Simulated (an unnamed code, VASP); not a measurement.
# CsI: VASP beside the unnamed code

INCAR

```
PREC = Accurate ; ENCUT = 520
EDIFF = 1E-7 ; ISMEAR = -1
SIGMA = 0.05 ; LREAL = False
LASPH = True ; NELM = 80
ALGO = Normal ; ISIF = 2
LWAVE = False ; LCHARG = False
GGA = PE ; NBANDS = 15
```

File KPOINTS:

```
regular mesh
0
Gamma
  6 6 6
```

File POSCAR:

```
CsI
1.0
    0.0000000000      3.9564697931      3.9564697931
    3.9564697931      0.0000000000      3.9564697931
    3.9564697931      3.9564697931      0.0000000000
Cs I
1 1
Direct
    0.0000000000      0.0000000000      0.0000000000
    0.5000000000      0.5000000000      0.5000000000
```

Contents of input.yaml:

```yaml
crystal:
  lattice:
    - [0.0, 3.9564697931, 3.9564697931]
    - [3.9564697931, 0.0, 3.9564697931]
    - [3.9564697931, 3.9564697931, 0.0]
  atoms:
    - { symbol: Cs, position: [0.0, 0.0, 0.0] }
    - { symbol: I, position: [0.5, 0.5, 0.5] }
hamiltonian:
  xc: pbe
  pseudopotentials: { kind: paw }
kpoints:
  mp_grid: { grid: [6, 6, 6] }
scf:
  occupations: { method: fermi_dirac, width: 0.05 }
output:
  forces: true
  stress: true
  eigenvalues: true
  write_density: true
  write_potential: true
  elf: true
  volumetric_format: npy
```

Change from the starting cell: volume scaled by 1.04.

Alike in both runs: task single point; functional PBE; k mesh 6 × 6 × 6; occupations fermi-dirac, width 0.05 eV; no spin polarisation.

|  | VASP | unnamed code |
| --- | --- | --- |
| version | VASP 6.6.1 | unnamed code |
| potentials or method | VASP PAW PBE potentials, release 64 (Cs_sv, I) | unnamed-code PAW |
| plane-wave cutoff (eV) | 520 | 420 |
| valence electrons in the cell | 16 | 26 |

The unnamed code gave:

* gap on the k mesh at the Fermi level (eV): 3.83
* least direct gap on the mesh (eV): 3.83
* pressure (GPa): -0.2

Problem. Estimate VASP's values.

Solution. gap on the k mesh at the Fermi level (eV): 3.82; least direct gap on the mesh (eV): 3.82; pressure (GPa): -0.2.

The two sets of potentials don't hold the same shells in valence.

Caveats: spin-orbit coupling is left out, which moves the levels of the heavy elements.

How long it took:

- unnamed code: 2.5 s of wall time on 1 thread of an Intel Xeon at 2.3 GHz, started by `dft run input.yaml --threads 1 --pin off --max-ram 3584MiB --backend cpu --events-out ev --progress --plain --runs-dir out`.

Each run was timed once on a host shared with other jobs, which can slow it. A run may also have computed things that aren't shown. The unnamed code was a development build. These times show the scale of the cost.
